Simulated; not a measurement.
TiAs, 4 atoms in the cell. Symmetry: P6_3/mmc, No. 194, hexagonal system. The conventional cell has a = 3.680 Å, b = 3.680 Å, c = 6.024 Å, α = 90.00°, β = 90.00°, γ = 120.00°. As (site symmetry -6m2) is surrounded by 6 Ti at 2.60 Å. Around Ti (site symmetry -3m) lie 6 As at 2.60 Å. The cell is a database's computed one.

```yaml
Program: an electronic-structure code
Task: single point
Functional: PBE0
Potentials_or_basis: built-in PAW
Cutoff: "420 eV (not typed: the program's choice for these potentials)"
k_mesh: 6 × 6 × 4
Occupations: fermi-dirac, width 0.05 eV
Spin: no spin polarisation
```

Hardware: 1 × NVIDIA H100 80GB HBM3 with 2 threads of AMD EPYC 7R13 Processor (Zen 3), with other jobs on the host.

Q: How long does it take, and how much memory?

A: Run time: 120 s on 1 × NVIDIA H100 80GB HBM3 with 2 threads of AMD EPYC 7R13 Processor (Zen 3) (shared host), peak memory 3.1 GiB. Counts: scf iterations 59, plane waves 1389, k points 21, bands 33.
